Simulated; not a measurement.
Write a Python script for the program, Python API that makes a Berry-phase polarisation of CsCaH3, space group Pm-3m. Use (first run): PBEsol, PAW, the default cutoff (420 eV here), 4×4×4 k-points, fixed occupations.

Input file `cscah3.extxyz`:
```text
5
Lattice="4.621186 0.0 0.0 0.0 4.621186 0.0 0.0 0.0 4.621186" Properties=species:S:1:pos:R:3 pbc="T T T"
Cs    0.00000000    0.00000000    0.00000000
Ca    2.31059300    2.31059300    2.31059300
H     2.31059300    0.00000000    2.31059300
H     0.00000000    2.31059300    2.31059300
H     2.31059300    2.31059300    0.00000000
```

The script, `berry_cscah3.py`:
```python
'''Change of polarisation in CsCaH3 when one atom moves.'''

import dft as az
import numpy as np

xtal = az.Crystal.from_extxyz('cscah3.extxyz')

def solve(structure):
    return (
        structure.calculation()
        .functional(az.Functional.PBESOL)
        .kpoints(mesh=(4, 4, 4))
        .occupations('fixed')
        .polarization()
        .run()
        .polarization()
    )


vectors = np.array(xtal.lattice.vectors)
shifted = xtal.move(0, to=np.array(xtal.sites[0].position) + 0.03 * np.linalg.inv(vectors)[0])
before, after = solve(xtal), solve(shifted)
for label, p in (('as typed', before), ('shifted', after)):
    print(label, 'reduced polarisation:', [round(axis.reduced, 4) for axis in p.axes], 'modulo', p.modulus)
# take the change on the nearest branch, then turn it into a dipole per cell
change = np.array([b.reduced - a.reduced for a, b in zip(before.axes, after.axes)])
change -= before.modulus * np.round(change / before.modulus)
dipole = change @ vectors
print('dipole change (e A):', np.round(dipole, 4) + 0.0)
print('column of the Born charge of', xtal.sites[0].symbol, 'for a shift along x:', np.round(dipole / 0.03, 2) + 0.0)
```

```console
$ python berry_cscah3.py
DeckWarning: basis.ecutwfc = 420 eV, auto-derived from the records' recommended cutoffs: set by Cs (normal level)
as typed reduced polarisation: [6.0, 6.0, 6.0] modulo 1
shifted reduced polarisation: [6.0073, 6.0, 6.0] modulo 1
dipole change (e A): [0.0335 0.     0.    ]
column of the Born charge of Cs for a shift along x: [1.12 0.   0.  ]
```
(Warnings from the package without file and line.)

Caveats:
- This cell is a computed structure, which may not be the phase found in nature.
- Polarisation is defined up to a quantum, so only the change along a continuous path has meaning.
- Run time: 6 s on 1 thread of Intel(R) Xeon(R) Platinum 8488C (Sapphire Rapids) (shared host), peak memory 0.46 GiB.

(Lines on the test bed's own set-up are left out of the output.)
